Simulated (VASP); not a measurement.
Crystal: Mg3Sb2.

```
Sb Mg
1.0
     4.58200    0.00000    0.00000
    -2.29100    3.96813    0.00000
     0.00000    0.00000    7.24400
Sb Mg
2 3
Direct
  0.66667 0.33333 0.76500
  0.33333 0.66667 0.23500
  0.00000 0.00000 0.00000
  0.66667 0.33333 0.37000
  0.33333 0.66667 0.63000
```

* Program: VASP 6.6.1
* Task: relaxation of cell and atoms
* Functional: PBE
* Potentials or basis: VASP PAW PBE potentials, release 64 (Sb, Mg)
* Cutoff: 580 eV
* k mesh: 7 × 7 × 4
* Occupations: fermi-dirac, width 0.05 eV
* Spin: no spin polarisation

At the start: pressure 1.0 GPa; volume 26.34 Å³/atom.

Question: How do energy, volume and symmetry change on relaxing?

Answer: Over 6 steps the energy falls by 7.9 meV/atom and the volume is 26.61 Å³/atom (+1.0 %); space group P-3m1 (No. 164, to 0.05 Å).

The path:
```tsv
step	energy change (eV)	largest force (eV/Å)	pressure (GPa)	volume (Å³)
1	0.0000	0.4975	0.95	131.71
2	-0.0266	0.2452	-0.25	134.71
3	-0.0275	0.1935	-0.50	135.41
4	-0.0349	0.1251	-0.25	134.31
5	-0.0384	0.0296	0.14	132.81
6	-0.0396	0.0121	0.01	133.05
```

Final structure:
```yaml
crystal:
  lattice:
    - [4.59425, 0.00000, 0.00000]
    - [-2.29712, 3.97874, 0.00000]
    - [0.00000, 0.00000, 7.27865]
  atoms:
    - { symbol: Sb, position: [0.66667, 0.33333, 0.77470] }
    - { symbol: Sb, position: [0.33333, 0.66667, 0.22530] }
    - { symbol: Mg, position: [0.00000, 0.00000, 0.00000] }
    - { symbol: Mg, position: [0.66667, 0.33333, 0.36762] }
    - { symbol: Mg, position: [0.33333, 0.66667, 0.63238] }
```

Cost: the PBE cell relaxation behind this (5 atoms in its input) took 1.9 min (wall time) on one MPI rank of Intel Xeon Platinum 8488C (Sapphire Rapids). Launch command: `mpirun -np 1 vasp_std > vasp.out`. The host was shared, so the time is rough.
